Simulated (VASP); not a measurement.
Input of a VASP 6.6.1 run:

Contents of INCAR:

```
PREC     = Accurate       # precision mode
ENCUT    = 600            # plane-wave cutoff, eV
EDIFF    = 1E-7           # SCF threshold, eV
ISMEAR   = 0              # smearing method
SIGMA    = 0.1            # smearing width, eV
LREAL    = False          # projectors in reciprocal space
LASPH    = True           # aspherical terms in the spheres
NELM     = 100            # most SCF steps
ALGO     = Fast           # electronic algorithm
ISIF     = 2              # what is computed and relaxed
LWAVE    = False          # write WAVECAR
LCHARG   = False          # write CHGCAR
GGA      = PS             # functional
NBANDS   = 24             # bands
```

The input KPOINTS:

```
Automatic mesh
0
Gamma
  12 12 12
```

Contents of POSCAR:

```
TaP
1.0
   -1.6624996000      1.6624996000      5.7006965200
    1.6624996000     -1.6624996000      5.7006965200
    1.6624996000      1.6624996000     -5.7006965200
Ta P
2 2
Direct
    0.7495844200      0.2495844200      0.5000000000
    0.9995844200      0.9995844200      0.0000000000
    0.1664175700      0.6664175700      0.5000000000
    0.4164175700      0.4164175700      0.0000000000
```

Potentials or basis: VASP PAW PBE potentials, release 64 (Ta_pv, P).

Launch:

```bash
$ cat potpaw_PBE.64/Ta_pv/POTCAR potpaw_PBE.64/P/POTCAR > POTCAR
$ mpirun -np 1 vasp_std > vasp.out
```

**Question.** What does it give for the pressure?

**Answer.** -3.8 GPa.

**Question.** Estimate the band gap on the k mesh.

**Answer.** None (metal or under the smearing width).

**Question.** Estimate the largest force.

**Answer.** 0.013 eV/Å.

Stress tensor (GPa, compression positive):
```
-3.67  0.00  0.00
 0.00 -3.67  0.00
 0.00  0.00 -4.16
```

Caveat: the PAW data sets were made with another functional, which shifts forces and pressure a little. Spin-orbit coupling is left out, which matters for the levels of Ta.

The PBEsol single point behind this (4 atoms in its input) took 16 min of wall time on one MPI rank of Intel Xeon 6975P-C (Granite Rapids). The host was shared, so the time is rough.
